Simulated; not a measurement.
The system is AgI.

```xyz
2
Lattice="0.0000 3.2365 3.2365 3.2365 0.0000 3.2365 3.2365 3.2365 0.0000" Properties=species:S:1:pos:R:3 pbc="T T T"
I     4.8548    4.8548    4.8548
Ag    0.0000    0.0000    0.0000
```

Measurements of this composition are mostly on another form, of space group No. 229.

Base run:

| Property | Result |
| --- | --- |
| Program | unnamed code |
| Functional | PBEsol |
| Potentials or basis | all-electron LAPW, relativistic spinors |
| Cutoff | 251 eV (chosen from the basis error) |
| Basis error allowed | 0.001 eV/atom |
| k mesh | 5 × 5 × 5 |
| Occupations | fermi-dirac, width 0.05 eV |
| Spin | spin-orbit coupling, no magnetisation |

Its results: band gap on the k mesh 0.97 eV, direct; pressure -0.3 GPa.

Question: The run is repeated on the same cell with these changes: potentials or basis from all-electron LAPW, relativistic spinors to all-electron LAPW, scalar-relativistic; spin from spin-orbit coupling, no magnetisation to no spin polarisation. What comes out?

Answer: Band gap on the k mesh 1.20 eV, direct; pressure -0.3 GPa.

Spin-orbit coupling splits the band edges, which narrows the gap.

Caveats: spin-orbit coupling is left out, which moves the levels of the heavy elements (some runs).

Wall times with 2 atoms in the input: PBEsol band structure, 12 s; PBEsol band structure with spin-orbit coupling, 67 s. They ran on one thread of Arm Neoverse V2. Launch command: `dft run input.yaml --threads 1 --pin off --max-ram 3072MiB --backend cpu --events-out ev --progress --plain --runs-dir out`. This isn't a like-for-like benchmark. The hosts were shared, and the program was a development build.
